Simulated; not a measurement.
Fe:

```xyz
2
Lattice="2.4342 0.0000 0.0000 -1.2171 2.1080 0.0000 0.0000 0.0000 3.8419" Properties=species:S:1:pos:R:3 pbc="T T T"
Fe    1.2171    0.7027    2.8815
Fe    0.0000    1.4054    0.9605
```

This isn't the form of Fe at room conditions, which is bcc.

Base run:

| Item | Value |
| --- | --- |
| Program | unnamed code |
| Functional | PBE |
| Potentials or basis | built-in PAW |
| Cutoff | 420 eV (not typed: the program's choice for these potentials) |
| k mesh | 10 × 10 × 6 |
| Occupations | fermi-dirac, width 0.05 eV |
| Spin | collinear spin, ferromagnetic start |
| Starting moments | [3.0, 3.0] μB |
| Fixed moment | 6 μB |

Its results: pressure 79.8 GPa; site moments Fe +2.89 μB.

Q: The run is repeated on the same cell with these changes: fixed moment from 6 μB to 4.5 μB; moments at the start from [3.0, 3.0] to [2.25, 2.25]. What comes out?

A: Pressure 51.3 GPa; site moments Fe +2.23 μB.

Caveats: the pressure on the cell as given is tens of GPa; the total moment is fixed, so each spin has its own Fermi level; the thresholds are loose for stress.

Time and hardware: two timed runs behind this (PBE single point; inputs of 2 atoms) needed 2 s of wall time each, on 2 threads of Arm Neoverse V2. The hosts were shared, so the times are rough. The program was a development build.
